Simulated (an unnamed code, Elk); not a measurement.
# Core levels against volume in MgS

```xyz
2
Lattice="0.0000 2.6016 2.6016 2.6016 0.0000 2.6016 2.6016 2.6016 0.0000" Properties=species:S:1:pos:R:3 pbc="T T T"
Mg    0.0000    0.0000    0.0000
S     2.6016    2.6016    2.6016
```

Atoms are numbered in the order listed.

The cell is COD entry 9008672, as deposited and not checked against the literature; nothing was relaxed.

All numbers below come from DFT, PBE, all-electron APW+lo, Dirac cores, scalar-relativistic bands in Elk 11.2.3 with local patches.

Numerical set-up: a Γ-centred 8×8×8 k mesh, Fermi–Dirac smearing of 0.0272 eV, R·Kmax = 8 on the mean sphere radius, lmax = 10, no spin polarisation; local orbitals for empty d or f shells were added to the species files; the unnamed code's LAPW agrees with Elk's plain run of this crystal within 0.15 eV in the gap (where the two part, Elk's levels and gaps are left out).

The cell is scaled evenly. Fractional coordinates are held (clamped ions).

Sphere radii are held at Mg 2.20, S 2.20 bohr; cores are solved by the Dirac equation on point nuclei.

Only quantities that a quadratic follows smoothly over the whole series are listed; rougher ones are left out.

```
ln(V/Vcell)  Mg 1s below the valence top (eV)  S 2p3/2 below the valence top (eV)
    -0.0619                          1254.305                             148.149
    -0.0408                          1254.359                             148.144
    -0.0202                          1254.414                             148.140
    -0.0101                          1254.441                             148.138
     0.0000                          1254.469                             148.137
     0.0100                          1254.497                             148.136
     0.0392                          1254.581                             148.133
     0.0583                          1254.636                             148.132
```

Question: Fit the series: how does the valence top move against each core level?

Answer: Least-squares fits y = p0 + p1 x + p2 x² to the rows give Mg 1s below the valence top (eV): p1 = 2.77, p2 = 1.8; S 2p3/2 below the valence top (eV): p1 = -0.137, p2 = 0.92. Were the core levels fixed on an absolute scale, p1 would be the deformation potential of the valence top; they shift too, and differently on each atom.

Question: One run, at ln(V/Vcell) = 0.0198, is withheld. Predict its row.

Answer: The fits give 1254.525, 148.135; the run gave 1254.525, 148.135.

Wall-clock times with 2 atoms in the input: unnamed code, 5.9 s on one thread (processor not recorded). The times give a sense of scale. Some hosts were shared, so the times are rough. The unnamed code was a development build.
